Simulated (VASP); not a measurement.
## Te2Pd (Merenskyite) under changes of volume

One of the cells (24.593 Å³/atom); the others are scaled copies at fixed shape and fractional positions:

```
Te Pd
1.0
     4.06323    0.00000    0.00000
    -2.03162    3.51886    0.00000
     0.00000    0.00000    5.16015
Te Pd
2 1
Direct
  0.66667 0.33333 0.75000
  0.33333 0.66667 0.25000
  0.00000 0.00000 0.00000
```

| Property | Result |
| --- | --- |
| Program | VASP 6.6.1 |
| Functional | PBE |
| Potentials or basis | VASP PAW PBE potentials, release 64 (Te, Pd) |
| Cutoff | 520 eV |
| k mesh | 8 × 8 × 5 |
| Occupations | fermi-dirac, width 0.05 eV |
| Spin | no spin polarisation |

```tsv
volume (Å³/atom)	energy over the lowest point (meV/atom)	pressure (GPa)	largest force (eV/Å)
22.664	?	?	?
23.147	88.97	11.7	1.381
23.629	57.75	9.1	1.153
24.593	16.90	4.6	0.752
25.075	5.78	2.8	0.577
25.558	0.00	1.1	0.417
```

Question: What does the run at 22.664 Å³/atom give?

Answer: Energy over the lowest point 128.54 meV/atom; pressure 14.6 GPa; largest force 1.631 eV/Å.

Worked out: A Birch-Murnaghan fit of order 3 (a polynomial in V^(-2/3)) to the other rows has its minimum at 25.90 Å³/atom, just outside them, with B0 = V·E''(V) = 79 GPa and B' = 4.9 at fixed shape and positions, which overstates the stiffness. It gives 128.63 meV/atom at 22.664 Å³/atom, against the run's 128.54, and -dE/dV = 14.7 GPa, against 14.6.

Energies are extrapolated to zero smearing.

Caveats: the cell's inner coordinates are idealised or old, which leaves forces on the atoms.

Timing: 6 timed runs behind this (PBE equation of state; inputs of 3 atoms) took 63 to 95 s of wall time each (median 90 s), on one MPI rank of AMD EPYC 7R43 (Zen 3). Launch command: `mpirun -np 1 vasp_std > vasp.out`. The hosts were shared, so the times are rough.
